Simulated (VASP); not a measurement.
Runs of VASP 6.6.1 on ThAs. It takes space group Fm-3m (No. 225, cubic). Conventional cell: a = 5.972 Å, b = 5.972 Å, c = 5.972 Å, α = 90.00°, β = 90.00°, γ = 90.00°. Th (site symmetry m-3m) has 6 As at 2.99 Å as nearest neighbours. As (site symmetry m-3m) is surrounded by 6 Th at 2.99 Å. 

| level | potentials or basis | pressure (GPa) |
| --- | --- | --- |
| PBEsol | VASP PAW PBE potentials, release 64 (Th, As) | -1.2 |
| PW91 | VASP PAW PBE potentials, release 64 (Th, As) | 2.6 |
| AM05 | VASP PAW PBE potentials, release 64 (Th, As) | -1.4 |
| revPBE | VASP PAW PBE potentials, release 64 (Th, As) | (c) |
| LDA | VASP PAW LDA potentials, release 64 (Th, As) | -2.8 |
| RPBE | VASP PAW PBE potentials, release 64 (Th, As) | 3.9 |
| BLYP | VASP PAW PBE potentials, release 64 (Th, As) | (b) |
| SCAN | VASP PAW PBE potentials, release 64 (Th, As) | (a) |
| TPSS | VASP PAW PBE potentials, release 64 (Th, As) | 1.8 |
| r2SCAN | VASP PAW PBE potentials, release 64 (Th, As) | 2.3 |

Alike in all rows: task band structure; no spin polarisation; cell as given; k mesh 8 × 8 × 8; cutoff (eV) 520; smearing fermi-dirac 0.05 eV.

Q: Estimate the missing entries.

A: (a) 1.0; (b) 7.7; (c) 3.4.

Caveats: the PAW data sets were made with another functional, which shifts forces and pressure a little (some runs).

Runs at the PBE level aren't shown here.

Timing: 10 timed runs behind this (inputs of 2 atoms) took 36 s to 2.6 min of wall time each (median 40 s), on one MPI rank of Intel Xeon 6975P-C (Granite Rapids). Among them: LDA band structure, 36 s; RPBE band structure, 39 s; BLYP band structure, 46 s; SCAN band structure, 2.6 min. The times give a sense of scale, and aren't a controlled comparison. The hosts were shared, so the times are rough.
